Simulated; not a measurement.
The system is TiSi.

```
CELL_PARAMETERS angstrom
3.79895 0.00000 0.00000
0.00000 1.80670 2.13948
0.00000 -1.80670 2.13948
ATOMIC_POSITIONS crystal
Ti 0.00000 0.04484 0.04484
Si 0.50000 0.55666 0.55666
```

The cell comes from a database or a generator and needn't be the stable form of this composition.

Base run:

| Quantity | Value |
| --- | --- |
| Program | unnamed code |
| Functional | PBEsol |
| Potentials or basis | built-in PAW |
| Cutoff | 420 eV (not typed: the program's choice for these potentials) |
| k mesh | 7 × 10 × 10 |
| Occupations | fermi-dirac, width 0.05 eV |
| Spin | no spin polarisation |

Its results: band gap on the k mesh none (metal or under the smearing width); pressure -4.5 GPa; largest force 0.042 eV/Å.

**Question.** After a change of settings the same cell gave: band gap on the k mesh none (metal or under the smearing width); pressure -8.0 GPa; largest force 0.033 eV/Å. Which change was it?
A. hubbard terms from none to Ti d U = 6 eV; hubbard projectors from none to ortho-atomic (the default)
B. functional from PBEsol to LDA
C. functional from PBEsol to revPBE
D. functional from PBEsol to BLYP

**Answer.** B.

LDA binds more tightly than PBEsol, so the same cell stands under less pressure.

Caveats: the PAW data sets come from PBE, with cores solved anew for the run's functional, which leaves a small shift of forces and pressure.

Timing: 13 timed runs behind this (inputs of 2 atoms) took 3.7 to 14 s of wall time each (median 5.4 s), on 2 threads of Arm Neoverse V1. For example: PBEsol single point, 3.7 s; PBEsol+U single point (6 runs), 4.5 to 6.6 s each; BLYP band structure, 5.4 s; PBE band structure, 5.5 s; revPBE band structure, 6.3 s; LDA band structure, 6.7 s. This isn't a like-for-like benchmark. The hosts were shared, and the program was a development build.
